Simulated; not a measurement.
**LiRhF6, a database entry at a rescaled volume**

```
CELL_PARAMETERS angstrom
2.48700 4.30761 0.00000
-2.48700 4.30761 0.00000
0.00000 -2.87174 4.47802
ATOMIC_POSITIONS crystal
Li 0.50000 0.50000 0.50000
Rh 0.00000 0.00000 0.00000
F 0.23520 0.89020 0.76150
F 0.63610 0.23520 0.76150
F 0.89020 0.63610 0.76150
F 0.76480 0.10980 0.23850
F 0.36390 0.76480 0.23850
F 0.10980 0.36390 0.23850
```

The numbers come from plane-wave PAW DFT: r2SCAN, no spin polarisation, 500 eV, 6×6×6 Γ-centred k points, fermi-dirac occupations (width 0.1 eV). Nothing was relaxed.

**Question.** Which element gives electrons and which takes them?

**Answer.** Bader charges in e: Li +0.93, Rh +2.29, F -0.54. In the mean Rh gives up most and F takes most.

**Question.** Is it stable against the elements?

**Answer.** -1.94 eV an atom against the elements' usual phases (free molecules for gases, crystals otherwise, with no correction for O₂ or N₂), so it is bound against them; other compounds may still compete. Relaxing would lower it.

**Question.** Is there a gap?

**Answer.** It is a metal, with about 12 states/eV a cell as the mean within 0.25 eV of the Fermi level, mostly Rh d (51 %) and F p (47 %).

**Question.** Where is the largest force?

**Answer.** The largest is on F3 (and as large on other atoms): 0.95 eV/Å, components (0.47, 0.64, -0.53). It makes 178° with the line to a nearest neighbour, Rh2 at 1.84 Å, pointing away from it.

**Question.** What do density and ELF say about some of the short contacts?

**Answer.** Rh–F at 1.84 Å: least valence density 1.08 e/Å³ and ELF 0.21 there. Li–F at 2.02 Å: least valence density 0.12 e/Å³ and ELF 0.01 there. Both are smooth PAW fields, read partly inside the augmentation spheres.

**Question.** What does the stress say?

**Answer.** The pressure is 5.1 GPa (compression positive), so with the atoms held at these fractions the cell would first expand; the forces are large, so a full relaxation may end otherwise.

Origin: a database entry at a rescaled volume. Caveats: many states at the Fermi level without spin polarisation, so a magnetic state may lie lower; the Fermi level lies in a narrow band between gaps, which spin or distortion may split.

The run behind this (8 atoms in its input) took 81 s (wall time) on one thread (processor not recorded). The program was a development build.
